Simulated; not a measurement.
Take a crystal in which Si has been replaced by Sn on all its sites, with the cell rescaled by a rough guess (in some cases also distorted within its space group) and nothing relaxed:

```
CELL_PARAMETERS angstrom
0.00000 3.11632 3.11632
3.11632 0.00000 3.11632
3.11632 3.11632 0.00000
ATOMIC_POSITIONS crystal
Sn 0.00000 0.00000 0.00000
Ge 0.75000 0.75000 0.75000
```

Level of theory: DFT PBEsol, scalar-relativistic, plane waves, PAW.

Settings: cutoff 420 eV, Γ-centred mesh 12×12×12 on the computed 2-atom cell, Gaussian smearing of 0.10 eV; no spin polarisation.

Q: Will this cell want to expand or contract, and how hard?

A: The pressure is -2.6 GPa (positive in compression), so the cell would contract.

Q: Is it a metal on this mesh?

A: Yes, a band crosses the Fermi level.

Q: What is its energy against the elements in their standard states?

A: +0.057 eV/atom at this unrelaxed geometry, with the elements in the same functional.

Run times: 3 timed runs behind this (inputs of 2 atoms) took 0.92 to 24 s of wall time each, on 1 to 4 threads (processor not recorded). Among them: PBEsol single point, 17 s on one thread. The program was a development build.
